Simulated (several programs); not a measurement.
**What each method gives for Sr2NCl (R-3m)**

Sr2NCl (started from an entry of an open crystallographic database), relaxed with r2SCAN in the unnamed code, was computed with several methods. Space group R-3m (No. 166), trigonal; a = 3.889 Å, c = 21.102 Å in the conventional setting, 23.03 Å³ an atom. Sr is surrounded by 3 N at 2.61 Å and 3 Cl at 3.13 Å; N is surrounded by 6 Sr at 2.61 Å; Cl is surrounded by 6 Sr at 3.13 Å. No spin polarisation and no zero-point or thermal motion.

```
Sr N Cl
1.0
     1.94426    1.12252    7.03393
    -1.94426    1.12252    7.03393
     0.00000   -2.24503    7.03393
Sr N Cl
2 1 1
Direct
  0.23020 0.23020 0.23020
  0.76980 0.76980 0.76980
  0.50000 0.50000 0.50000
  0.00000 0.00000 0.00000
```

Gaps and times are for a single point on this cell; volume and bulk modulus come from each method's own relaxation or energy curve at fixed shape, which is too stiff where a cell has free coordinates or axes. Times are rough, from shared hosts (Arm Neoverse V1; Arm Neoverse V2), and each method has its own mesh and cell size. A dagger marks a closed or tiny gap in a crystal that DFT finds insulating: a failure of the method or a wrong SCF state. A double dagger marks a value from a curve with shape and coordinates held. PM6 (MOPAC), PM7 (MOPAC) treat a cluster of cells at its zone centre, which samples few k points: where these miss a band edge, the gap comes out too large for that reason alone. Gaps from k meshes are read at a limited set of points (mesh, symmetry points, PBE's band edges), so each method's own least gap may be somewhat smaller. xTB and the PM methods were fitted mostly to molecules, and can miss a solid's gap by electronvolts. Minimal bases can be far off for gaps. Times of the plane-wave ladder aren't listed, since it ran on unlike processors and cards. G0W0 is at finite bands, cutoff and mesh. d marks a direct gap, i an indirect one (no mark: not told apart), a dash a value that wasn't computed or didn't pass its checks.

```json
{"method": "PBEsol", "kind": "semilocal", "gap (eV)": "–", "own volume (Å³/atom)": "22.34", "bulk modulus (GPa)": "–", "atoms computed": "4", "processor time": "–"}
{"method": "light PBE (260 eV and a coarse mesh)", "kind": "light plane-wave", "gap (eV)": "1.90 d", "own volume (Å³/atom)": "–", "bulk modulus (GPa)": "–", "atoms computed": "4", "processor time": "1.5 s"}
{"method": "LDA", "kind": "semilocal", "gap (eV)": "1.79 d", "own volume (Å³/atom)": "–", "bulk modulus (GPa)": "–", "atoms computed": "4", "processor time": "–"}
{"method": "PBE", "kind": "semilocal", "gap (eV)": "1.91 d", "own volume (Å³/atom)": "23.46", "bulk modulus (GPa)": "52‡", "atoms computed": "4", "processor time": "–"}
{"method": "PM7 (MOPAC)", "kind": "semi-empirical", "gap (eV)": "4.35", "own volume (Å³/atom)": "–", "bulk modulus (GPa)": "–", "atoms computed": "cluster", "processor time": "–"}
{"method": "PM6 (MOPAC)", "kind": "semi-empirical", "gap (eV)": "2.89", "own volume (Å³/atom)": "–", "bulk modulus (GPa)": "–", "atoms computed": "cluster", "processor time": "–"}
{"method": "r2SCAN", "kind": "semilocal", "gap (eV)": "2.21 d", "own volume (Å³/atom)": "23.03", "bulk modulus (GPa)": "58‡", "atoms computed": "4", "processor time": "–"}
{"method": "PBE/SZV (CP2K)", "kind": "small basis", "gap (eV)": "overlap 0.03†", "own volume (Å³/atom)": "–", "bulk modulus (GPa)": "–", "atoms computed": "4", "processor time": "–"}
{"method": "PBE+SOC", "kind": "semilocal", "gap (eV)": "1.89 d", "own volume (Å³/atom)": "–", "bulk modulus (GPa)": "–", "atoms computed": "4", "processor time": "–"}
{"method": "PBE/DZVP (CP2K)", "kind": "small basis", "gap (eV)": "2.05 i", "own volume (Å³/atom)": "23.68‡", "bulk modulus (GPa)": "52‡", "atoms computed": "4", "processor time": "–"}
{"method": "PBE/single zeta (GPAW)", "kind": "small basis", "gap (eV)": "0.69 i", "own volume (Å³/atom)": "–", "bulk modulus (GPa)": "–", "atoms computed": "4", "processor time": "–"}
{"method": "PBE0", "kind": "hybrid", "gap (eV)": "3.64 d", "own volume (Å³/atom)": "–", "bulk modulus (GPa)": "–", "atoms computed": "4", "processor time": "–"}
{"method": "HSE06", "kind": "hybrid", "gap (eV)": "2.92 d", "own volume (Å³/atom)": "–", "bulk modulus (GPa)": "–", "atoms computed": "4", "processor time": "–"}
{"method": "G0W0@LDA (140 eV screening cutoff)", "kind": "many-body", "gap (eV)": "2.96", "own volume (Å³/atom)": "–", "bulk modulus (GPa)": "–", "atoms computed": "4", "processor time": "–"}
{"method": "G0W0@HSE06 (140 eV screening cutoff)", "kind": "many-body", "gap (eV)": "3.44", "own volume (Å³/atom)": "–", "bulk modulus (GPa)": "–", "atoms computed": "4", "processor time": "–"}
{"method": "G0W0@r2SCAN (210 eV screening cutoff)", "kind": "many-body", "gap (eV)": "3.20", "own volume (Å³/atom)": "–", "bulk modulus (GPa)": "–", "atoms computed": "4", "processor time": "–"}
{"method": "G0W0@PBE (220 eV screening cutoff)", "kind": "many-body", "gap (eV)": "3.02", "own volume (Å³/atom)": "–", "bulk modulus (GPa)": "–", "atoms computed": "4", "processor time": "–"}
```

Against HSE06 (2.92 eV) and with closed or daggered gaps left aside, the nearest gap at the points sampled is that of PM6 (MOPAC) (-0.03 eV) and the farthest that of PBE/single zeta (GPAW) (-2.23 eV). HSE06 is only a yardstick of convenience, and nearness to it can be luck.

Volumes against r2SCAN's: PBEsol -3.0 %, PBE +1.9 %.

Runs without a result: GFN1-xTB (tblite) (single point), GFN2-xTB (tblite) (single point), GLLB-SC (GPAW) (single point, out of time).

Only the rows marked +SOC include spin-orbit coupling.
